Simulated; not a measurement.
**Sensitivity of the gradients in Sc₂ZnS₄ to the input**

Cell: a Materials Project structure (computed, not necessarily an observed phase), taken as it stands.

Space group Fd-3m:1 (No. 227); a = 10.5004 Å.

```csv
site,Wyckoff,site symmetry,x,y,z
Sc,16c,.-3m,0.6250,0.3750,0.8750
Zn,8b,-43m,0.2500,0.2500,0.7500
S,32e,.3m,0.3794,0.6206,0.1206
```

One atom of each set is listed; the run and its k-mesh use a cell of 14 atoms with edges of 7.42, 7.42, 7.42 Å.

Reference run. Level of theory: DFT, PBE, plane waves and PAW, scalar-relativistic, 420 eV cutoff, Γ-centred 5×5×5 k-points, Fermi–Dirac smearing 0.02 eV.

Task: The input is changed as follows: `kpoints.mp_grid.grid`: [5, 5, 5] → [1, 1, 1]; `scf.max_iter`: not typed → 60. What happens to V_zz (10²¹ V/m²) and η?

Result: 

| site | V_zz reference | η reference | V_zz changed | η changed |
| --- | --- | --- | --- | --- |
| Sc | 0.75 | 0.00 | 0.53 | 0.00 |
| S | 5.88 | 0.00 | 4.43 | 0.00 |

The largest change of V_zz is on S, from 5.88 to 4.43. In per cent, |V_zz| changes by -30 on Sc, -25 on S (all sites that start above 0.5). Sites without a gradient aren't listed. Its pressure is 6 GPa, against 1 GPa in the reference run. SCF iterations: 7 and 9. The changed input holds the Γ point alone as its k-mesh, so its numbers aren't properties of the crystal.

On the reference run: With a gap of 0.5 eV on this mesh, small gradients can still move by 0.1 × 10²¹ V/m² or more as the k-mesh gets denser.

Of two timed runs behind this (inputs of 14 atoms), the shorter needed 2.9 s of wall time and the longer 11 s, on one thread of Intel Xeon 6975P-C (Granite Rapids). Launch command: `dft run input.yaml --threads 1 --pin off --max-ram 2560MiB --backend cpu --events-out ev --progress --plain --runs-dir out`. The hosts were shared, and the program was a development build.
